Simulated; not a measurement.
RbNa3Li12Si4O16 — Rb-85 nuclear quadrupole resonance

Cell: a computed structure from the Materials Project (it need not be an observed phase).

Space group I4/m (No. 87); a = 10.9854, c = 6.3558 Å.

| site | Wyckoff | site symmetry | x | y | z |
| --- | --- | --- | --- | --- | --- |
| Rb | 2a | 4/m.. | 0.0000 | 0.0000 | 0.0000 |
| Na2 | 4d | -4.. | 0.0000 | 0.5000 | 0.7500 |
| Na4 | 2b | 4/m.. | 0.0000 | 0.0000 | 0.5000 |
| Li5 | 8h | m.. | 0.4275 | 0.7863 | 0.5000 |
| Li9 | 16i | 1 | 0.2339 | 0.8924 | 0.7433 |
| Si | 8h | m.. | 0.2802 | 0.0748 | 0.5000 |
| O21 | 16i | 1 | 0.3033 | 0.4164 | 0.2166 |
| O29 | 8h | m.. | 0.9352 | 0.6606 | 0.5000 |
| O33 | 8h | m.. | 0.3921 | 0.1748 | 0.5000 |

One atom of each set is listed; the run and its k-mesh use a cell of 36 atoms with edges of 8.39, 8.39, 8.39 Å.

Level of theory: DFT, PBE, plane waves and PAW, scalar-relativistic, 420 eV cutoff, Γ-centred 4×4×4 k-points, Fermi–Dirac smearing 0.02 eV.

Rb-85: I = 5/2, Q = 276.0 mb (year-2017 value). Static lattice, zero field.

**Question.** The simulated lines lie at 1.31, 2.62 MHz. What are |C_Q|, η and |V_zz| at Rb?

**Answer.** For I = 5/2 and η = 0 the lines are 3|C_Q|/20 and twice that; η pulls their ratio below 2. Here |C_Q| = 8.75 MHz, η = 0.00 and |V_zz| = 1.31 × 10²¹ V/m². The calculation gives V_zz negative; the lines don't show the sign. The site has 8 O at 2.96 Å.

An axis of threefold or higher order runs through Rb, so V_zz lies along it and η is zero.

Without spin–orbit coupling (the program notes it for Rb) the gradients can shift by some per cent, and by up to a factor of two, as the program warns.

The run behind this (36 atoms in its input) took 46 s of wall time on one thread of AMD EPYC 9R14 (Zen 4). Command: `dft run input.yaml --threads 1 --pin off --max-ram 2560MiB --backend cpu --events-out ev --progress --plain --runs-dir out`. The host was shared with other jobs. The program was a development build.
